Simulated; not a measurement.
# InGa3N4: how the axes shrink under pressure

InGa3N4, P3m1, a = 3.264 Å, c = 10.713 Å. The structure is a Materials Project entry; whether it is the stable form wasn't checked. The program: PBEsol, PAW, 420 eV, Γ-centred 12×12×4 mesh on 8 atoms, Gaussian smearing 0.02 eV; no spin polarisation. Cell and atoms are relaxed at each pressure, and no other structure is tried, so the rows at high pressure may lie past a change of phase. y = 100 ln(c/c0) with c0 = 10.7134 Å, so nearly a change in per cent. The pressures are the targets, met within 0.02 GPa.

```
P (GPa) y  100 ln(a/a0)
   -1.0      ?             ?
    0.0   0.00          0.00
    1.0  -0.18         -0.21
    4.0  -0.68         -0.78
   12.0  -1.81         -2.19
   25.0  -3.32         -4.09
```

Question: Fit y = c1 P + c2 P² to the other rows, give the linear compressibility along c, and predict the missing y.

Answer: Least squares on the rows shown. y = −0.1699 P + 0.001490 P². The linear compressibility along c is −c1/100 = 1.70 per TPa, against 2.00 along a from the same fit to the last column (its missing entry is 0.21): the crystal is softer along a at low pressure. With a term in P³ added, the coefficient of P becomes -0.1821, 7 % more, which shows how far this figure hangs on the form. At P = -1.0 the fit asked for gives 0.17. The run gave 0.18, so the fit is 0.01 too low, within the rms miss on the fitted rows (0.02).

Run times: 11 of the runs behind this (inputs of 8 atoms) needed 9.8 to 57 s of wall time each (median 19 s), on 2 to 4 threads of Arm Neoverse V1 or Intel Xeon 6975P-C (Granite Rapids). For example: PBEsol cell relaxation, 57 s on 4 threads. The hosts were shared with other jobs. The program was a development build.
